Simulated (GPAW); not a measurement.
TbCu in GPAW: convergence with bands over the usual count

TbCu:

```
Tb Cu
1.0
     3.45551    0.00000    0.00000
     0.00000    3.45551    0.00000
     0.00000    0.00000    3.45551
Tb Cu
1 1
Direct
  0.50000 0.50000 0.50000
  0.00000 0.00000 0.00000
```

The cell comes from a database or a generator and needn't be the stable form of this composition.

* Program: GPAW 26.7.0
* Task: convergence study
* Functional: PBE
* Potentials or basis: GPAW PAW data sets (gpaw-data 1.2.1)
* Cutoff: 800 eV
* Basis: pw
* k mesh: 6 × 6 × 6
* Occupations: fermi-dirac, width 0.05 eV
* Spin: collinear spin, ferromagnetic start
* Starting moments: [6.0, 0.6] μB

These are the settings of the first run; the series varies bands over the usual count, with any setting tied to it.

Hardware: 1 thread of Arm Neoverse N1 (shared host).

```
bands over the usual count  energy less the tightest run, at zero smearing (meV/atom)  SCF cycles  CPU time (s)  peak memory (GiB)
                      0.72                                                       0.00          20           120               0.22
                       0.8                                                       0.00          21           140               0.22
                       0.9                                                       0.00          19           150               0.23
                         1                                                       0.00          21           170               0.23
                       1.3                                                       0.00          21           210               0.24
                       1.7                                                       0.00          21           270               0.26
                       2.5                                                       0.00          20           390                0.3
```

Against the tightest run, the energy stays within 1 meV/atom from 0.72 on. The tightest run that finished is the yardstick and may itself not be fully converged.

Caveat, for the tightest run too: one-centre terms of the f shell are cut off; the magnetic or orbital state may not be the lowest. The state reached can hang on the start; a lower one may exist.
